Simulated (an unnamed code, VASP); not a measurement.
# Cross-check of ZnS between VASP and the unnamed code

One calculation is typed for both programs; each brings its own data sets. How far apart do they land? The cell is taken from a series of runs on this material, whose earlier steps may have relaxed, scaled, displaced or heated it; both programs get it as it stands.

Method: plane waves, with VASP 6.6.1 beside it; LDA, in the unnamed code.

## Step 1: The structure

Symmetry: I-4m2, No. 119, tetragonal system. Conventional cell: a = 3.596 Å, b = 3.596 Å, c = 5.549 Å, α = 90.00°, β = 90.00°, γ = 90.00°. Nearest to S lie 4 Zn at 2.27 Å. Zn has 4 S at 2.27 Å nearest. Farther neighbours and most contacts between anions are not listed.

Coordinates:

```xyz
2
Lattice="0.0000 2.5424 2.7745 2.5424 0.0000 2.7745 2.5424 2.5424 0.0000" Properties=species:S:1:pos:R:3 pbc="T T T"
S     0.0000    0.0000    0.0000
Zn    3.8136    3.8136    4.1617
```

## Step 2: VASP: zone-centre phonons, LDA

Second derivatives magnify differences that forces hide, and they need a tight electronic threshold.

Lines of VASP's logs that name or quote its potential files are left out.

The input, INCAR:

```
SYSTEM = ZnS
PREC = Accurate
ENCUT = 500
EDIFF = 1E-08
NELM = 120
ISMEAR = 0
SIGMA = 0.01
LREAL = .FALSE.
ALGO = Normal
GGA = PW92
NBANDS = 15
LORBIT = 11
LWAVE = .FALSE.
LCHARG = .FALSE.
ISIF = 2
IBRION = 8
LEPSILON = .TRUE.
LASPH = .TRUE.
GGA_COMPAT = .FALSE.
EFERMI = MIDGAP
KPAR = 2
```

The input, POSCAR:

```
ZnS
1.0
    0.0000000000      2.5424234630      2.7744947058
    2.5424234630      0.0000000000      2.7744947058
    2.5424234630      2.5424234630      0.0000000000
S Zn
1 1
Direct
    0.0000000000      0.0000000000      0.0000000000
    0.7500000000      0.7500000000      0.7500000000
```

The input, KPOINTS:

```
Automatic mesh
0
Gamma
12 12 12
0 0 0
```

The projector-augmented-wave data sets are S and Zn (LDA family, release 64).

Command:

```bash
mpirun -np 2 vasp_std
```

Numbers of over 12 decimals in the logs are rounded to 6 here.

Log:

```text
[banner, memory and clock lines left out]
running    2 mpi-ranks, on    1 nodes
 distrk:  each k-point on    1 cores,    2 groups
 distr:  one band on    1 cores,    1 groups

 POSCAR found type information on POSCAR S Zn
 POSCAR found :  2 types and       2 ions
|                                                                             |
|               ----> ADVICE to this user running VASP <----                  |
|                                                                             |
|     You enforced a specific xc type in the INCAR file but a different       |
|     [... a line on the potential file left out ...]
|     I HOPE YOU KNOW WHAT YOU ARE DOING!                                     |
|                                                                             |

 LDA part: xc-table for (Slater(with rela. corr.)+PW92), standard interpolation
 POSCAR, INCAR and KPOINTS ok, starting setup
 FFT: planning ... GRIDC
 FFT: planning ... GRID_SOFT
 FFT: planning ... GRID
 WAVECAR not read
 entering main loop
       N       E                     dE             d eps       ncg     rms          rms(c)
DAV:   1     0.805131173447E+02    0.80513E+02   -0.85382E+03  4890   0.143E+03
DAV:   2    -0.344576817675E+01   -0.83959E+02   -0.78425E+02  5492   0.266E+02
DAV:   3    -0.856438808269E+01   -0.51186E+01   -0.50932E+01  6157   0.635E+01
DAV:   4    -0.861722625215E+01   -0.52838E-01   -0.52821E-01  5821   0.668E+00
DAV:   5    -0.861781028169E+01   -0.58403E-03   -0.58402E-03  6234   0.687E-01    0.817E+00
DAV:   6    -0.820196116745E+01    0.41585E+00   -0.82752E-01  7409   0.347E+01    0.621E+00
DAV:   7    -0.817014321079E+01    0.31818E-01   -0.27656E-01  5975   0.569E+00    0.294E+00
DAV:   8    -0.816386309524E+01    0.62801E-02   -0.64074E-03  7358   0.150E+00    0.697E-01
DAV:   9    -0.816324619255E+01    0.61690E-03   -0.14069E-03  5436   0.289E-01    0.790E-02
DAV:  10    -0.816325971495E+01   -0.13522E-04   -0.97711E-05  6297   0.998E-02    0.370E-02
DAV:  11    -0.816325771324E+01    0.20017E-05   -0.11359E-05  7588   0.782E-02    0.862E-03
DAV:  12    -0.816325775255E+01   -0.39308E-07   -0.12907E-06  5982   0.186E-02    0.375E-03
DAV:  13    -0.816325776606E+01   -0.13510E-07   -0.11978E-07  6339   0.433E-03    0.546E-04
DAV:  14    -0.816325776643E+01   -0.37289E-09   -0.31774E-09  3460   0.920E-04
   1 F= -.81632578E+01 E0= -.81632578E+01  d E =0.000000E+00
 Linear response reoptimize wavefunctions to high precision
DAV:   1    -0.816325776655E+01   -0.11369E-09   -0.58475E-10  4202   0.266E-04
DAV:   2    -0.816325776657E+01   -0.22965E-10   -0.93896E-11  2823   0.105E-04
 Linear response G [H, r] |phi>, progress :
  Direction:   1
       N       E                     dE             d eps       ncg     rms
RMM:   1    -0.485380873316E+02   -0.48538E+02    0.15128E+02  8254   0.742E+01
RMM:   2    -0.493176056804E+02   -0.77952E+00   -0.10192E+01  8356   0.271E+01
RMM:   3    -0.495175633743E+02   -0.19996E+00   -0.77230E-01  9201   0.665E+00
RMM:   4    -0.495254329010E+02   -0.78695E-02   -0.30376E-02  9405   0.139E+00
RMM:   5    -0.495257216922E+02   -0.28879E-03   -0.28323E-03  9604   0.340E-01
RMM:   6    -0.495257652907E+02   -0.43599E-04   -0.30023E-04  9616   0.957E-02
RMM:   7    -0.495257653396E+02   -0.48879E-07   -0.47048E-05  9758   0.292E-02
RMM:   8    -0.495257658569E+02   -0.51731E-06   -0.69751E-06  9804   0.105E-02
RMM:   9    -0.495257658782E+02   -0.21294E-07    0.76810E-07  8910   0.364E-03
RMM:  10    -0.495257658496E+02    0.28585E-07    0.62698E-06  7322   0.159E-03
RMM:  11    -0.495257658812E+02   -0.31611E-07    0.12740E-06  6466   0.690E-04
RMM:  12    -0.495257658620E+02    0.19163E-07    0.67476E-06  5527   0.414E-04
RMM:  13    -0.495257658809E+02   -0.18832E-07    0.34647E-06  4915   0.283E-04
RMM:  14    -0.495257658766E+02    0.42760E-08    0.49525E-06  4409   0.237E-04
RMM:  15    -0.495257658840E+02   -0.74091E-08   -0.17828E-06  4090   0.217E-04
RMM:  16    -0.495257658832E+02    0.73587E-09    0.47947E-06  3783   0.211E-04
RMM:  17    -0.495257658866E+02   -0.33295E-08    0.59678E-08  3544   0.208E-04
 Linear response G [H, r] |phi>, progress :
  Direction:   2
       N       E                     dE             d eps       ncg     rms
RMM:   1    -0.450904589267E+02   -0.45090E+02    0.17631E+02  8232   0.753E+01
RMM:   2    -0.467963534550E+02   -0.17059E+01   -0.94820E+00  8324   0.264E+01
RMM:   3    -0.469851286311E+02   -0.18878E+00   -0.74107E-01  9135   0.649E+00
RMM:   4    -0.469910371774E+02   -0.59085E-02   -0.27630E-02  9436   0.138E+00
RMM:   5    -0.469915257332E+02   -0.48856E-03   -0.31091E-03  9571   0.340E-01
RMM:   6    -0.469915587485E+02   -0.33015E-04   -0.30555E-04  9628   0.958E-02
RMM:   7    -0.469915586262E+02    0.12228E-06   -0.55900E-05  9723   0.287E-02
[...]
Linear response to external field, progress :
  Direction:   1
       N       E                     dE             d eps       ncg     rms          rms(c)
RMM:   1    -0.522683703458E+00   -0.52268E+00   -0.19397E+00 18428   0.386E+00
RMM:   2    -0.548283168990E+00   -0.25599E-01   -0.13695E-02 25875   0.836E-01    0.138E+00
RMM:   3    -0.514569948829E+00    0.33713E-01   -0.22986E-02 25111   0.839E-01    0.725E-01
RMM:   4    -0.519837651619E+00   -0.52677E-02   -0.15927E-02 25818   0.698E-01    0.182E-01
[...]
RMM:   5    -0.564244789555E+00   -0.62969E-02   -0.95952E-04 15085   0.188E-01    0.423E-02
RMM:   6    -0.564814115389E+00   -0.56933E-03   -0.13955E-04 14907   0.722E-02    0.254E-02
RMM:   7    -0.565111672604E+00   -0.29756E-03   -0.14378E-05 15057   0.232E-02    0.198E-03
RMM:   8    -0.565114329311E+00   -0.26567E-05   -0.74565E-07 15838   0.503E-03    0.107E-03
RMM:   9    -0.565106863146E+00    0.74662E-05   -0.11484E-07 16019   0.171E-03    0.449E-04
RMM:  10    -0.565110855869E+00   -0.39927E-05   -0.25985E-08 14962   0.449E-04    0.187E-04
RMM:  11    -0.565111028127E+00   -0.17226E-06   -0.29959E-09 12291   0.150E-04    0.396E-05
RMM:  12    -0.565110923791E+00    0.10434E-06    0.22436E-08 11365   0.942E-05    0.414E-06
 change of polarisation eV/A/(eV/A) component  3 :     0.329     0.036     1.077
 dielectric tensor                  component  3 :     1.660     0.180     6.434
 Linear response DOF=           4
 Linear response progress:
  Degree of freedom:   1/  4
       N       E                     dE             d eps       ncg     rms          rms(c)
RMM:   1    -0.105356646544E+00   -0.10536E+00    0.46180E-02 35891   0.233E+00
RMM:   2    -0.102584262990E+00    0.27724E-02   -0.51542E-03 22786   0.712E-01    0.175E-01
RMM:   3    -0.102996925087E+00   -0.41266E-03   -0.38028E-04 25069   0.157E-01    0.885E-02
RMM:   4    -0.103406065997E+00   -0.40914E-03   -0.51181E-05 25215   0.548E-02    0.171E-02
RMM:   5    -0.103422944308E+00   -0.16878E-04   -0.37610E-06 26256   0.134E-02    0.964E-03
RMM:   6    -0.103407831146E+00    0.15113E-04   -0.37622E-07 25857   0.422E-03    0.450E-03
RMM:   7    -0.103410573333E+00   -0.27422E-05   -0.53357E-08 26048   0.137E-03    0.774E-04
RMM:   8    -0.103411232981E+00   -0.65965E-06   -0.19618E-10 27555   0.338E-04    0.116E-04
RMM:   9    -0.103410797950E+00    0.43503E-06    0.26263E-09 27091   0.110E-04    0.415E-05
RMM:  10    -0.103410921023E+00   -0.12307E-06    0.15357E-09 26953   0.451E-05    0.933E-06
RMM:  11    -0.103410941748E+00   -0.20725E-07    0.43508E-09 26721   0.216E-05    0.532E-06
RMM:  12    -0.103410925320E+00    0.16428E-07    0.30733E-09 23067   0.103E-05    0.781E-07
RMM:  13    -0.103410927793E+00   -0.24728E-08    0.37460E-10 14496   0.654E-06    0.215E-07
 first order change of Fermi-energy   0.54756E-04
 force on displaced ion       1 direction 1 :  -7.177  -0.000  -0.000
 Born effective charge ion    1 direction 1 :  -1.808   0.000   0.000
 Linear response progress:
  Degree of freedom:   2/  4
       N       E                     dE             d eps       ncg     rms          rms(c)
RMM:   1    -0.105823598328E+00   -0.10582E+00    0.61986E-02 20720   0.239E+00
RMM:   2    -0.103540634133E+00    0.22830E-02   -0.51782E-03 13558   0.696E-01    0.194E-01
RMM:   3    -0.103992539344E+00   -0.45191E-03   -0.39229E-04 14608   0.158E-01    0.959E-02
RMM:   4    -0.104433767497E+00   -0.44123E-03   -0.70784E-05 14735   0.596E-02    0.188E-02
RMM:   5    -0.104434823746E+00   -0.10562E-05   -0.50788E-06 15325   0.157E-02    0.971E-03
RMM:   6    -0.104420445813E+00    0.14378E-04   -0.39521E-07 15198   0.451E-03    0.547E-03
RMM:   7    -0.104425045525E+00   -0.45997E-05   -0.92324E-08 15019   0.156E-03    0.547E-04
RMM:   8    -0.104424579030E+00    0.46650E-06    0.22115E-10 15933   0.343E-04    0.160E-04
RMM:   9    -0.104423924414E+00    0.65462E-06    0.11749E-09 15422   0.123E-04    0.614E-05
RMM:  10    -0.104424097843E+00   -0.17343E-06   -0.10829E-09 15905   0.485E-05    0.149E-05
RMM:  11    -0.104424106014E+00   -0.81710E-08    0.13196E-10 15445   0.217E-05    0.652E-06
 first order change of Fermi-energy   0.33749E+00
 force on displaced ion       1 direction 3 :   0.000   0.000  -8.007
 Born effective charge ion    1 direction 3 :   0.000   0.000  -2.021
 Linear response progress:
  Degree of freedom:   3/  4
       N       E                     dE             d eps       ncg     rms          rms(c)
RMM:   1    -0.212339993761E+00   -0.21234E+00    0.72492E-03 20095   0.223E+00
RMM:   2    -0.210115087194E+00    0.22249E-02   -0.30957E-03 22759   0.498E-01    0.126E-01
RMM:   3    -0.209930435435E+00    0.18465E-03   -0.81168E-05 27115   0.730E-02    0.739E-02
RMM:   4    -0.209694734844E+00    0.23570E-03   -0.14076E-05 26927   0.287E-02    0.404E-03
RMM:   5    -0.209696446627E+00   -0.17118E-05   -0.35885E-07 28104   0.480E-03    0.157E-03
RMM:   6    -0.209701725234E+00   -0.52786E-05   -0.33762E-08 27937   0.148E-03    0.285E-04
RMM:   7    -0.209702395292E+00   -0.67006E-06   -0.80722E-09 28429   0.387E-04    0.116E-04
RMM:   8    -0.209702166348E+00    0.22894E-06   -0.14562E-09 27350   0.151E-04    0.282E-05
RMM:   9    -0.209702029430E+00    0.13692E-06   -0.40613E-10 28502   0.518E-05    0.122E-05
RMM:  10    -0.209701973781E+00    0.55648E-07    0.21909E-10 28564   0.230E-05    0.112E-06
RMM:  11    -0.209701980154E+00   -0.63724E-08   -0.19532E-11 24332   0.104E-05    0.501E-07
 first order change of Fermi-energy  -0.17002E-04
 force on displaced ion       2 direction 1 :  -7.104   0.000  -0.000
 Born effective charge ion    2 direction 1 :   1.807   0.000   0.000
 Linear response progress:
  Degree of freedom:   4/  4
       N       E                     dE             d eps       ncg     rms          rms(c)
RMM:   1    -0.212339667319E+00   -0.21234E+00    0.10266E-02 12017   0.220E+00
RMM:   2    -0.210795922974E+00    0.15437E-02   -0.28918E-03 13433   0.487E-01    0.138E-01
RMM:   3    -0.210608285334E+00    0.18764E-03   -0.75809E-05 15872   0.725E-02    0.804E-02
RMM:   4    -0.210375573837E+00    0.23271E-03   -0.15493E-05 15681   0.284E-02    0.628E-03
RMM:   5    -0.210372082185E+00    0.34917E-05   -0.41807E-07 16468   0.533E-03    0.159E-03
RMM:   6    -0.210376244577E+00   -0.41624E-05   -0.53081E-08 16390   0.162E-03    0.346E-04
RMM:   7    -0.210376857984E+00   -0.61341E-06   -0.82054E-09 16524   0.461E-04    0.129E-04
RMM:   8    -0.210377160037E+00   -0.30205E-06   -0.27309E-09 16516   0.173E-04    0.518E-05
RMM:   9    -0.210376927163E+00    0.23287E-06   -0.28109E-10 16416   0.583E-05    0.199E-05
RMM:  10    -0.210376892910E+00    0.34253E-07   -0.73443E-11 16937   0.203E-05    0.206E-06
RMM:  11    -0.210376892558E+00    0.35169E-09   -0.13244E-10 13232   0.901E-06    0.101E-06
 first order change of Fermi-energy  -0.33686E+00
 force on displaced ion       2 direction 3 :  -0.000  -0.000  -7.999
 Born effective charge ion    2 direction 3 :   0.000   0.000   2.021
 Born effective charges drift removed
 Linear response finished
```

Parts of OUTCAR (step 2):

```text
ion  position               nearest neighbor table
   1  0.000  0.000  0.000-   2 2.27   2 2.27   2 2.27   2 2.27
   2  0.750  0.750  0.750-   1 2.27   1 2.27   1 2.27   1 2.27

  LATTYP: Found a body centered tetragonal cell.
 ALAT       =     3.5955297427
 C/A-ratio  =     1.5433023250

 Subroutine GETGRP returns: Found  8 space group operations
 (whereof  8 operations were pure point group operations)

The static configuration has the point symmetry D_2d.

 Found    163 irreducible k-points:

   k-points           NKPTS =    163   k-points in BZ     NKDIM =    163   number of bands    NBANDS=     15

   dimension x,y,z NGX =    28 NGY =   28 NGZ =   28
   dimension x,y,z NGXF=    56 NGYF=   56 NGZF=   56

   ENCUT  =  500.0 eV  36.75 Ry    6.06 a.u.   6.86  6.86  6.56*2*pi/ulx,y,z

   NELECT =      18.0000    total number of electrons

 k-points in reciprocal lattice and weights: Automatic mesh
   0.00000000  0.00000000  0.00000000       0.001
   0.08333333  0.00000000  0.00000000       0.005
   0.16666667  0.00000000  0.00000000       0.005
   0.25000000  0.00000000  0.00000000       0.005
   0.33333333  0.00000000  0.00000000       0.005
   0.41666667  0.00000000  0.00000000       0.005
   0.50000000  0.00000000  0.00000000       0.002
   0.08333333  0.08333333  0.00000000       0.001
   0.16666667  0.08333333  0.00000000       0.005
[...]
-0.33333333  0.16666667  0.50000000       0.002
  -0.25000000  0.25000000  0.50000000       0.001

 average (electrostatic) potential at core
       1 -88.4701       2 -36.8086

  Total        1.0660717      1.0660717      0.0530459      0.0000000      0.0000000      0.0000000
  in kB       47.6197728     47.6197728      2.3694803      0.0000000      0.0000000      0.0000000
  external PRESSURE =      32.5363419 kB  Pullay stress =       0.0000000 kB

  energy-cutoff  :      500.00
  volume of cell :       35.87
      direct lattice vectors                 reciprocal lattice vectors
     0.000000000  2.542423463  2.774494706    -0.196662754  0.196662754  0.180212995
     2.542423463  0.000000000  2.774494706     0.196662754 -0.196662754  0.180212995
     2.542423463  2.542423463  0.000000000     0.196662754  0.196662754 -0.180212995

 POSITION                                       TOTAL-FORCE (eV/Angst)
 -----------------------------------------------------------------------------------
      0.00000      0.00000      0.00000        -0.000000     -0.000000     -0.000000
      3.81364      3.81364      4.16174         0.000000      0.000000      0.000000
 -----------------------------------------------------------------------------------
    total drift:                                0.000001      0.000001     -0.000000

 MACROSCOPIC STATIC DIELECTRIC TENSOR (including local field effects in DFT)
 ------------------------------------------------------
           6.053469     0.000000     0.000000
          -0.000000     6.053469     0.000000
          -0.000000    -0.000000     6.433574
 ------------------------------------------------------

 PIEZOELECTRIC TENSOR (including local field effects)  for field in x, y, z        (C/m^2)
          XX          YY          ZZ          XY          YZ          ZX
  --------------------------------------------------------------------------------
  x     0.00000     0.00000     0.00000     0.00000    -0.68006     0.00000
  y     0.00000     0.00000     0.00000     0.00000     0.00000    -0.68006
  z     0.00000     0.00000     0.00000    -0.58650     0.00000     0.00000

 BORN EFFECTIVE CHARGES (including local field effects) (in |e|, cummulative output)
 ---------------------------------------------------------------------------------
 ion    1
    1    -1.80689     0.00000     0.00000
    2     0.00000    -1.80689     0.00000
    3     0.00000     0.00000    -2.02107
 ion    2
    1     1.80689     0.00000     0.00000
    2     0.00000     1.80689     0.00000
    3     0.00000     0.00000     2.02107

 Eigenvectors and eigenvalues of the dynamical matrix
 ----------------------------------------------------

   1 f  =    9.535657 THz    59.914297 2PiTHz  318.075266 cm-1    39.436289 meV
             X         Y         Z           dx          dy          dz
      0.000000  0.000000  0.000000     0.000000   -0.000000   -0.819268
      3.813635  3.813635  4.161742     0.000000    0.000000    0.573411

   2 f  =    9.013928 THz    56.636179 2PiTHz  300.672267 cm-1    37.278593 meV
             X         Y         Z           dx          dy          dz
      0.000000  0.000000  0.000000     0.000000   -0.820496    0.000000
      3.813635  3.813635  4.161742     0.000000    0.571653   -0.000000

   3 f  =    9.013928 THz    56.636179 2PiTHz  300.672267 cm-1    37.278593 meV
             X         Y         Z           dx          dy          dz
      0.000000  0.000000  0.000000    -0.820496    0.000000    0.000000
      3.813635  3.813635  4.161742     0.571653    0.000000    0.000000

   4 f/i=    0.002340 THz     0.014704 2PiTHz    0.078061 cm-1     0.009678 meV
             X         Y         Z           dx          dy          dz
      0.000000  0.000000  0.000000     0.000000   -0.000000    0.573411
      3.813635  3.813635  4.161742     0.000000   -0.000000    0.819268

   5 f/i=    0.021541 THz     0.135346 2PiTHz    0.718529 cm-1     0.089086 meV
             X         Y         Z           dx          dy          dz
      0.000000  0.000000  0.000000     0.571653    0.000000    0.000000
      3.813635  3.813635  4.161742     0.820496    0.000000    0.000000

   6 f/i=    0.021541 THz     0.135346 2PiTHz    0.718529 cm-1     0.089086 meV
             X         Y         Z           dx          dy          dz
      0.000000  0.000000  0.000000     0.000000   -0.571653   -0.000000
      3.813635  3.813635  4.161742     0.000000   -0.820496   -0.000000

 MACROSCOPIC STATIC DIELECTRIC TENSOR IONIC CONTRIBUTION
 ------------------------------------------------------
           2.306742    -0.000000     0.000000
          -0.000000     2.306742     0.000000
           0.000000     0.000000     2.574828
 ------------------------------------------------------

 ELASTIC MODULI CONTR FROM IONIC RELAXATION (kBar)
 Direction    XX          YY          ZZ          XY          YZ          ZX
 --------------------------------------------------------------------------------
 XX           0.0000      0.0000      0.0000      0.0000      0.0000      0.0000
 YY           0.0000      0.0000      0.0000      0.0000      0.0000      0.0000
 ZZ           0.0000      0.0000      0.0000      0.0000      0.0000      0.0000
 XY           0.0000      0.0000      0.0000   -391.9381      0.0000      0.0000
 YZ           0.0000      0.0000      0.0000      0.0000   -369.9318      0.0000
 ZX           0.0000      0.0000      0.0000      0.0000      0.0000   -351.7747
 --------------------------------------------------------------------------------

 PIEZOELECTRIC TENSOR IONIC CONTR  for field in x, y, z        (C/m^2)
          XX          YY          ZZ          XY          YZ          ZX
  --------------------------------------------------------------------------------
  x     0.00000     0.00000     0.00000     0.00000     0.86923    -0.00000
  y     0.00000     0.00000     0.00000     0.00000    -0.00000     0.84763
  z     0.00000     0.00000     0.00000     0.94527     0.00000     0.00000
```

The dielectric response converges more slowly with the mesh than energies do, so tensor and charges may still move on a finer one.

[end of part 1 of 2]

[Lines on the potential files, build, host, timing and source positions are cut from VASP's logs without a mark.]

[Logs are printed without paths, hosts, clocks, repeated set-up lines and the standing remarks that a program may print on its own settings, such as how far it seeks lower states.]

[Hosts, paths, dates, database ids (printed as entryN), source tags and the programs' standing remarks are cut or masked in the printed files.]

[VASP runs that did not converge can be left out without a line of their own.]
